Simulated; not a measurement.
# WSeS: relaxation of cell and atoms with r2SCAN

Aim: the relaxation of cell and atoms of WSeS with r2SCAN.

Program: an electronic-structure code. These are calculated values, not measurements. Logs are shortened: lines on timing, memory, paths and dates and some standing lists are left out, and cuts for length are marked.

### Step 1. Starting point

The cell holds a slab with vacuum, 6 atoms: a = 3.248 Å, b = 3.248 Å, c = 22.773 Å, α = 90.00°, β = 90.00°, γ = 120.00°.

### Step 2. Relaxation of cell and atoms, r2SCAN

input.yaml

```yaml
crystal:
  lattice:
    - [3.2478306547, 0.0, 0.0]
    - [-1.6239153274, 2.8127038542, 0.0]
    - [0.0, 0.0, 22.77338267]
  atoms:
    - { symbol: W, position: [0.3333333333, 0.6666666667, 0.4513228] }
    - { symbol: W, position: [0.0, 0.0, 0.15054715] }
    - { symbol: Se, position: [0.0, 0.0, 0.37720394] }
    - { symbol: Se, position: [0.0, 0.0, 0.52538137] }
    - { symbol: S, position: [0.3333333333, 0.6666666667, 0.21810246] }
    - { symbol: S, position: [0.3333333333, 0.6666666667, 0.08304627] }
hamiltonian:
  xc: r2scan
  pseudopotentials: { kind: paw }
kpoints:
  mp_grid: { grid: [7, 7, 2] }
scf:
  occupations: { method: fermi_dirac, width: 0.05 }
output:
  forces: true
  stress: true
  eigenvalues: true
  write_density: true
  write_potential: true
  elf: true
  volumetric_format: npy
relax:
  f_tol: 0.01
  max_steps: 40
  cell: { stress_tol: 0.05 }
```

Potentials or basis: built-in PAW.

The run is started by

```sh
> dft run input.yaml --threads 2 --pin off --max-ram 5632MiB --backend cpu --events-out ev --progress --plain --runs-dir out
```

What it wrote:

```text
Warning: RAYON_NUM_THREADS=2 ignored (pool sized by the plan → 2); use --threads N
Engine: dft, x86_64-unknown-linux-gnu
Pseudopotentials: kind: paw
Pseudopotential: W, paw, valence charge 14, recommended cutoff 500 eV (meta_gga), W.paw
Pseudopotential: Se, paw, valence charge 16, recommended cutoff 500 eV (meta_gga), Se.paw
Pseudopotential: S, paw, valence charge 6, recommended cutoff 500 eV (meta_gga), S.paw
Functional definition: r2SCAN
  parameter k0 = 0.174
  parameter k1 = 0.065
  parameter a1 = 4.9479
  exchange = r2scan_x(k0 = k0, k1 = k1, a1 = a1)
  correlation = r2scan_c
Crystal: 6 atoms, lattice volume = 208.039 Å³
Basis set: ecut = 500 eV, 5213 PW (Γ), exchange–correlation on 96×96×720 points (64 copies of the dense FFT grid, shifted against one another)
Bands: 44, of which v1, the nominal top of the filled ones, is band 36 counted from 1 (35 counted from 0)
Symmetry: 6 space group operations
Space group: P3m1 (ITA 156), of the structure as read, at distance tolerance 5.9e-5 Å
k-points: 16 of 98 (time reversal used)
Non-local potential: W, projectors of the file, l = 0: 3, l = 1: 2, l = 2: 2, l = 3: 1
Non-local potential: Se, projectors of the file, l = 0: 2, l = 1: 2, l = 2: 3, l = 3: 1
Non-local potential: S, projectors of the file, l = 0: 2, l = 1: 2, l = 2: 2
PAW form: soft (Blöchl's): semilocal exchange-correlation on the pseudo side does not see the compensation charge
PAW frozen core: W, regenerated for the run's functional (the file was generated under x = pbe(κ = 0.804, μ = 0.2195149727645171), c = pbe(β = 0.06672455060314922))
PAW frozen core: Se, regenerated for the run's functional (the file was generated under x = pbe(κ = 0.804, μ = 0.2195149727645171), c = pbe(β = 0.06672455060314922))
PAW frozen core: S, regenerated for the run's functional (the file was generated under x = pbe(κ = 0.804, μ = 0.2195149727645171), c = pbe(β = 0.06672455060314922))
PAW one-centre angular grid: W, 590 points (default); XC on 160 Gauss nodes
PAW one-centre angular grid: Se, 590 points (default); XC on 160 Gauss nodes
PAW one-centre angular grid: S, 302 points (default); XC on 160 Gauss nodes
Initial density: superposition of atomic densities (neutral atoms: chi_scale 0, normalization atom), corrected by the library's trained network
Initial wavefunctions: pseudopotential atomic-orbital guess
Functional: x = r2scan, c = r2scan; τ floored in thin density (d = 2e-4 eV/Å³)
SCF iter   1: F=—  HF=-33566.782318 eV  |F-HF|=—  |Δ(HF+E_count)|=         —  Δρ=5.13e-3  dr2=5.31e-2  dr2_τ=1.23e-1  ethr=1.77e-3  ⟨swp⟩=8.9  Hψ=3196  notcnv=0
preconditioner: auto → Resta (q_TF=auto, 2.286 Å⁻¹)  ε∞=4.0  [insulator: Δε(μ)=1.529 eV  Ē_g=8.949 eV  σ=0.050 eV  W_gap=1.00  n_scr=34 (ndim 8)  ℏωp=15.4 eV  f_vac=0.433  D(μ)=0.00/eV (n_scr^D=0)  ε∞_Penn≈4.0  vacuum switching on, ρ_ref=5.8e-3 e/Å³]
[... 93 lines left out ...]
  E_local      = -52200.252687  (includes V_loc(G=0)·N_el)
  E_nonlocal   = -1130.752239
  E_hartree    = 25529.232473
  E_xc         = -879.366268
  E_vxc        = -922.198468  (∫ρ·V_xc dr)
  E_paw        = -22255.732119  (= ΣΔE_a)
  E_vpaw       = 136.317423  (= ΣTr[D̂ρ^β])
  E_aug_tail   = -0.000513  (compensation charges beyond the density's cutoff)
  E_vtau       = 46.310309  (kinetic-family band-sum trace: ∫τ·v_τ [+ j·A + Jᵃ·Aᵃ] dr)
  E_ewald      = 16018.910977
  E_core_change = -4.924972  (= ΣΔE_core)
  E_smearing   = -0.000000  (= −TS)
  E_closure    = -0.000000  (closes the sum)
  Σ components = -33566.919696   (vs F -33566.919696, Δ=0.00e0)
--- Forces (eV/Å), atoms counted from 1 ---
  atom   1  W     -0.00000000     0.00000000     0.00054370
  atom   2  W      0.00000000    -0.00000000    -0.00048761
  atom   3  Se     0.00000000    -0.00000000     0.00108666
  atom   4  Se     0.00000000    -0.00000000    -0.00049790
  atom   5  S      0.00000000     0.00000000     0.00001291
  atom   6  S      0.00000000     0.00000000    -0.00066027
  max |Σ_I F_I| component: 2.52e-6 eV/Å
--- Stress (GPa, compression-positive) ---
       -0.003473       0.000000      -0.000000
        0.000000      -0.003473      -0.000000
       -0.000000      -0.000000       0.004616
  P = ⅓ Tr σ = -0.0008 GPa (-0.008 kbar)
--- Band table (eV; the first three rows and the last of 16) ---
  k-point 0: bands = ["-72.3951", "-71.5505", "-44.1062", "-44.1062", "-44.1053", "-44.1053", "-44.0753", "-44.0753", "-44.0729", "-44.0729", "-44.0621", "-44.0586", "-35.9821", "-35.8951", "-35.8951", "-35.2246", "-35.0464", "-35.0464", "-11.7526", "-11.3042", "-10.0282", "-9.9238", "-2.8882", "-2.3074", "0.3776", "0.3776", "1.2813", "1.6394", "1.6394", "1.9014", "1.9014", "2.1140", "3.1157", "3.1157", "3.6309", "4.1025", "6.5003", "6.5003", "6.7260", "6.7260", "7.5733", "7.5733", "7.6983", "7.6983"]
  k-point 1: bands = ["-72.3951", "-71.5505", "-44.1062", "-44.1062", "-44.1053", "-44.1053", "-44.0753", "-44.0753", "-44.0729", "-44.0729", "-44.0621", "-44.0586", "-35.9821", "-35.8951", "-35.8951", "-35.2246", "-35.0464", "-35.0464", "-11.7526", "-11.3042", "-10.0282", "-9.9238", "-2.8882", "-2.3074", "0.3776", "0.3776", "1.2813", "1.6394", "1.6394", "1.9014", "1.9014", "2.1140", "3.1157", "3.1157", "3.6309", "4.1025", "6.5003", "6.5003", "6.7260", "6.7260", "7.5733", "7.5733", "7.6983", "7.6983"]
  k-point 2: bands = ["-72.3924", "-71.5478", "-44.1061", "-44.1055", "-44.1051", "-44.1042", "-44.0757", "-44.0755", "-44.0735", "-44.0731", "-44.0616", "-44.0581", "-35.9719", "-35.9509", "-35.9081", "-35.2129", "-35.1018", "-35.0592", "-11.4372", "-10.9706", "-9.8990", "-9.7771", "-2.5220", "-1.8983", "-0.3489", "0.4744", "0.6795", "1.0241", "1.1963", "1.2371", "2.1896", "2.2145", "2.6102", "2.9797", "3.4734", "3.7692", "6.2851", "6.4337", "6.4616", "6.8155", "7.0556", "7.2234", "7.3245", "8.0573"]
  k-point 15: bands = ["-72.3797", "-71.5350", "-44.1046", "-44.1031", "-44.1016", "-44.1012", "-44.0777", "-44.0768", "-44.0747", "-44.0742", "-44.0592", "-44.0554", "-36.1311", "-36.0507", "-35.9228", "-35.2804", "-35.2005", "-35.1569", "-9.5669", "-9.2508", "-8.8333", "-8.7223", "-2.1575", "-2.1056", "-1.5441", "-1.3056", "-0.7349", "-0.3276", "-0.0105", "0.1377", "0.4592", "0.6427", "1.4226", "1.8470", "3.2346", "4.0432", "5.5848", "6.4735", "7.1214", "7.3369", "7.5153", "7.8524", "8.9625", "9.5872"]
--- Relaxed structure (5 steps of the walk, 4 accepted, 1 SCFs on fresh bases) ---
  F+E_penalty+E_count = -33566.91969615 eV   max|allowed force component| = 1.087e-3 eV/Å   (the final SCF, on the basis selected at the relaxed cell)
  cell:  # Å, volume = 207.0162 Å³
    - [3.24526961883675, 2.8844654055678356e-11, 5.7708725010720364e-33]
    - [-1.6226348094433556, 2.8104859320280453, -4.591975534268837e-33]
    - [4.046463679255417e-32, -1.3817193051116057e-32, 22.697197523156113]
  atoms:
    - { symbol: W, position: [0.33333333333333337, 0.6666666666666667, 0.44827815000065185] }
    - { symbol: W, position: [-4.6190432135150774e-33, -3.700743415524894e-17, 0.15359186804011807] }
    - { symbol: Se, position: [8.58245116311913e-33, -3.700743415524894e-17, 0.3739515781620373] }
    - { symbol: Se, position: [7.094779930787934e-33, -3.700743415524895e-17, 0.5225603490026306] }
    - { symbol: S, position: [0.33333333333333337, 0.6666666666666667, 0.22138698701240114] }
    - { symbol: S, position: [0.33333333333333337, 0.6666666666666667, 0.08583505778216143] }
```

rho_z.tsv:

```text
# z_ang	rho[e/angstrom^3]
# format = dft-planar-average/11
# lattice	3.245269619	0.000000000	0.000000000
# lattice	-1.622634809	2.810485932	-0.000000000
# lattice	0.000000000	-0.000000000	22.697197523
# sites	6
# site	74	-0.000000000	1.873657288	10.174657716
# site	74	0.000000000	-0.000000000	3.486104967
# site	34	0.000000000	-0.000000000	8.487652834
# site	34	0.000000000	-0.000000000	11.860655459
# site	16	-0.000000000	1.873657288	5.024864173
# site	16	-0.000000000	1.873657288	1.948215261
0.000000	5.633018e-3
0.126096	8.526641e-3
0.252191	1.288231e-2
0.378287	1.942794e-2
0.504382	2.920933e-2
0.630478	4.368714e-2
[... 172 lines left out ...]
22.445006	2.464201e-3
22.571102	3.728886e-3
```

It took 71 s on 2 threads of Intel Xeon 6975P-C (Granite Rapids), shared host; peak memory 0.91 GiB.

Results:

```yaml
Free_energy: -33566.9197 eV
Relaxed_volume: 34.50 Å³/atom
Relaxed_cell: a = 3.245 Å, b = 3.245 Å, c = 22.697 Å, α = 90.00°, β = 90.00°, γ = 120.00°
Space_group_after_relaxing_to_0.05_Å: P3m1 (No. 156)
Energy_gained_by_relaxing: 0.3 meV/atom
Ionic_steps: 5
Band_gap_on_the_k_mesh: 1.48 eV, indirect (least direct gap 1.54 eV)
```

Step by step:
```tsv
step	energy change (eV)	largest force (eV/Å)	volume (Å³)
1	0.0000	0.0290	208.04
2	-0.0015	0.0415	206.25
3	-0.0019	0.0186	207.03
4	-0.0020	0.0011	207.02
5	-0.0019	0.0011	207.02
```

Final structure:
```xyz
6
Lattice="3.2453 0.0000 0.0000 -1.6226 2.8105 0.0000 0.0000 0.0000 22.6972" Properties=species:S:1:pos:R:3 pbc="T T T"
W     0.0000    1.8737   10.1747
W     0.0000    0.0000    3.4861
Se    0.0000    0.0000    8.4877
Se    0.0000    0.0000   11.8607
S     0.0000    1.8737    5.0249
S     0.0000    1.8737    1.9482
```

Caveat: odd divisions of the mesh miss points on the zone boundary, where band edges often lie, so the gap on the mesh can be too wide; the plane-wave basis is chosen anew once the cell has moved, so the energies of steps on either side of that aren't comparable; spin-orbit coupling is left out, which moves the levels of the heavy elements; the PAW data sets come from PBE, with cores solved anew for the run's functional, which leaves a small shift of forces and pressure. r2SCAN opens gaps a little over a GGA but as a rule still falls short of measured ones.
